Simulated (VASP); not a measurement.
TaAgO3:

```
CELL_PARAMETERS angstrom
2.76405 1.59583 4.57197
-2.76405 1.59583 4.57197
0.00000 -3.19165 4.57197
ATOMIC_POSITIONS crystal
Ta 0.00000 0.00000 0.00000
Ta 0.50000 0.50000 0.50000
Ag 0.24920 0.24920 0.24920
Ag 0.74920 0.74920 0.74920
O 0.81080 0.70090 0.24130
O 0.24130 0.81080 0.70090
O 0.70090 0.24130 0.81080
O 0.74130 0.20090 0.31080
O 0.20090 0.31080 0.74130
O 0.31080 0.74130 0.20090
```

- Program: VASP 6.6.1
- Task: relaxation of cell and atoms
- Functional: PBEsol
- Potentials or basis: VASP PAW PBE potentials, release 64 (Ta_pv, Ag, O)
- Cutoff: 600 eV
- k mesh: 6 × 6 × 6
- Occupations: gaussian, width 0.03 eV
- Spin: no spin polarisation

At the start: pressure 0.6 GPa; volume 12.10 Å³/atom.

Task: How do energy, volume and symmetry change on relaxing?

Result: Over 18 steps the energy falls by 15.9 meV/atom and the volume is 11.96 Å³/atom (-1.1 %); space group R-3c (No. 167, to 0.05 Å).

The path:
```csv
step,energy change (eV),largest force (eV/Å),pressure (GPa),volume (Å³)
1,0.0000,0.7967,0.58,121.00
2,-0.1096,0.1709,-1.98,121.77
3,-0.1119,0.1127,-2.31,121.92
4,-0.1071,0.2797,3.31,118.93
5,-0.1239,0.1700,0.18,120.53
6,-0.1326,0.1457,0.24,120.36
7,-0.1484,0.1271,0.52,119.85
8,-0.1273,0.2960,1.32,118.82
9,-0.1501,0.1468,0.70,119.64
10,-0.1547,0.0821,-0.76,120.21
11,-0.1547,0.0824,-0.77,120.21
12,-0.1584,0.0104,-0.24,119.80
13,-0.1587,0.0183,-0.06,119.66
14,-0.1590,0.0087,0.07,119.59
15,-0.1590,0.0097,0.21,119.51
16,-0.1590,0.0062,0.15,119.53
17,-0.1591,0.0098,-0.16,119.69
18,-0.1591,0.0068,-0.01,119.62
```

Final structure:
```
CELL_PARAMETERS angstrom
2.73810 1.58084 4.60583
-2.73810 1.58084 4.60583
0.00000 -3.16168 4.60583
ATOMIC_POSITIONS crystal
Ta 0.00066 0.00066 0.00066
Ta 0.50066 0.50066 0.50066
Ag 0.25020 0.25020 0.25020
Ag 0.75020 0.75020 0.75020
O 0.81958 0.68152 0.25024
O 0.25024 0.81958 0.68152
O 0.68152 0.25024 0.81958
O 0.75024 0.18152 0.31958
O 0.18152 0.31958 0.75024
O 0.31958 0.75024 0.18152
```

Caveat: the PAW data sets were made with another functional, which shifts forces and pressure a little.

The PBEsol cell relaxation behind this (10 atoms in its input) took 8.7 min of wall time on 4 MPI ranks of Intel Xeon 6975P-C (Granite Rapids). Launch command: `mpirun -np 4 vasp_std > vasp.out`. The host was shared, so the time is rough.
